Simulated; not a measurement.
The following input was run with an electronic-structure code.

```yaml
crystal:
  lattice:
    - [0.0, 2.1221858627, 2.1221858627]
    - [2.1221858627, 0.0, 2.1221858627]
    - [2.1221858627, 2.1221858627, 0.0]
  atoms:
    - { symbol: Ti, position: [0.0, 0.0, 0.0] }
    - { symbol: C, position: [0.5, 0.5, 0.5] }
basis:
  ecutwfc: 420
kpoints:
  mp_grid: { grid: [16, 16, 16] }
hamiltonian:
  xc: pbe
scf:
  occupations: { method: gaussian, width: 0.1 }
output:
  forces: true
  stress: true
  eigenvalues: true
```

Run as
```bash
dft run input.yaml --threads 1 --pin off --max-ram 2560MiB --backend cpu --events-out ev --progress --plain --runs-dir out
```

Theory: DFT PBE, scalar-relativistic, plane waves, PAW.

From the run's log, abridged:

```
Pseudopotentials: kind: paw
Pseudopotential: Ti, paw, valence charge 12, recommended cutoff 420 eV (normal)
Pseudopotential: C, paw, valence charge 4, recommended cutoff 420 eV (normal)
Functional definition: PBE
Crystal: 2 atoms, lattice volume = 19.115 Å³
Basis set: ecut = 420 eV, 339 PW (Γ), exchange–correlation on 48×48×48 points (8 copies of the dense FFT grid, shifted against one another)
Bands: 12, of which v1, the nominal top of the filled ones, is band 8 counted from 1 (7 counted from 0)
Symmetry: 48 space group operations
Space group: Fm-3m (ITA 225), of the structure as read, at distance tolerance 2.7e-5 Å
k-points: 145 of 4096
Initial density: superposition of atomic densities (neutral atoms: chi_scale 0, normalization atom), corrected by the library's trained network
Initial wavefunctions: pseudopotential atomic-orbital guess
Functional: x = pbe(κ = 0.804, μ = 0.21951497), c = pbe(β = 0.06672455)
SCF iter   1: F=—  HF=-2752.209223 eV  |F-HF|=—  |Δ(HF+E_count)|=         —  Δρ=3.97e-3  dr2=2.46e-3  ethr=1.77e-3  ⟨swp⟩=4.4  Hψ=8715  notcnv=0
SCF iter   2: F=—  HF=-2752.208746 eV  |F-HF|=—  |Δ(HF+E_count)|=   4.76e-4  Δρ=2.59e-3  dr2=1.19e-3  ethr=1.54e-5  ⟨swp⟩=1.0  Hψ=2900  notcnv=0
SCF iter   3: F=—  HF=-2752.208572 eV  |F-HF|=—  |Δ(HF+E_count)|=   1.74e-4  Δρ=2.13e-4  dr2=2.18e-6  ethr=7.43e-6  ⟨swp⟩=2.1  Hψ=2033  notcnv=0
SCF iter   4: F=—  HF=-2752.208574 eV  |F-HF|=—  |Δ(HF+E_count)|=   1.80e-6  Δρ=2.67e-5  dr2=5.89e-8  ethr=1.36e-8  ⟨swp⟩=2.6  Hψ=2781  notcnv=0
SCF iter   5: F=-2752.208574 eV  HF=-2752.208574 eV  |F-HF|=3.29e-9  |Δ(HF+E_count)|=   4.55e-9  Δρ=5.45e-6  dr2=4.96e-9  ethr=3.68e-10  ⟨swp⟩=2.0  Hψ=2868  notcnv=0
SCF iter   6: F=-2752.208574 eV  HF=-2752.208574 eV  |F-HF|=2.05e-11  |Δ(HF+E_count)|=   1.33e-9  Δρ=5.72e-7  dr2=4.21e-11  ethr=3.10e-11  ⟨swp⟩=2.0  Hψ=5278  notcnv=0
SCF 1 converged in 6 iterations: F = -2752.208574 eV  dr2 = 4.21e-11
SCF converged after 6 iterations
Free energy (F): -2752.208574 eV
Harris-Foulkes:  -2752.208574 eV  (|F-HF|=2.05e-11)
Internal energy: -2752.206684 eV  (E = F + TS)
E sigma→0 (E₀):  -2752.207629 eV
Entropy (-TS):   -0.001890 eV (-0.945 meV/atom)
Fermi energy:    15.758407 eV
--- Per-component energies (eV) ---
  E_band       = -93.491785
  E_kinetic    = 366.279469
  E_local      = -738.802593  (includes V_loc(G=0)·N_el)
  E_nonlocal   = 32.293315
  E_hartree    = 304.136405
  E_xc         = -148.554104
  E_vxc        = -185.626420  (∫ρ·V_xc dr)
  E_paw        = -1145.714955  (= ΣΔE_a)
  E_vpaw       = -175.908623  (= ΣTr[D̂ρ^β])
  E_aug_tail   = 0.000116  (compensation charges beyond the density's cutoff)
  E_ewald      = -1421.844337
  E_smearing   = -0.001890  (= −TS)
--- Forces (eV/Å), atoms counted from 1 ---
  atom   1  Ti     0.00000000     0.00000000     0.00000000
  atom   2  C      0.00000000     0.00000000     0.00000000
--- Stress (GPa, compression-positive) ---
       17.564878       0.000000       0.000000
        0.000000      17.564878       0.000000
        0.000000       0.000000      17.564878
  P = ⅓ Tr σ = 17.5649 GPa (175.649 kbar)
--- Band table (eV; the first three rows and the last of 145) ---
  k-point 0: bands = ["-40.6011", "-16.6021", "-16.6021", "-16.6021", "3.0854", "16.4830", "16.4830", "16.4830", "17.5178", "17.5178", "17.5178", "17.6229"]
  k-point 1: bands = ["-40.5974", "-16.6270", "-16.6043", "-16.6043", "3.1813", "16.0078", "16.2633", "16.2633", "16.8522", "16.8522", "17.7877", "18.6490"]
  k-point 2: bands = ["-40.5870", "-16.6974", "-16.6107", "-16.6107", "3.4626", "15.0869", "15.4465", "15.4465", "16.9402", "16.9402", "18.1599", "19.7889"]
  k-point 144: bands = ["-40.4722", "-16.9813", "-16.9813", "-16.8220", "6.0758", "12.5106", "12.5106", "12.9138", "18.7720", "18.7720", "19.6076", "21.4121"]
```

Self-consistency was reached.

Time: 2.2 s on 1 thread of Intel(R) Xeon(R) Platinum 8259CL CPU @ 2.50GHz (Skylake/Cascade Lake), on a shared host, peak memory 0.38 GiB.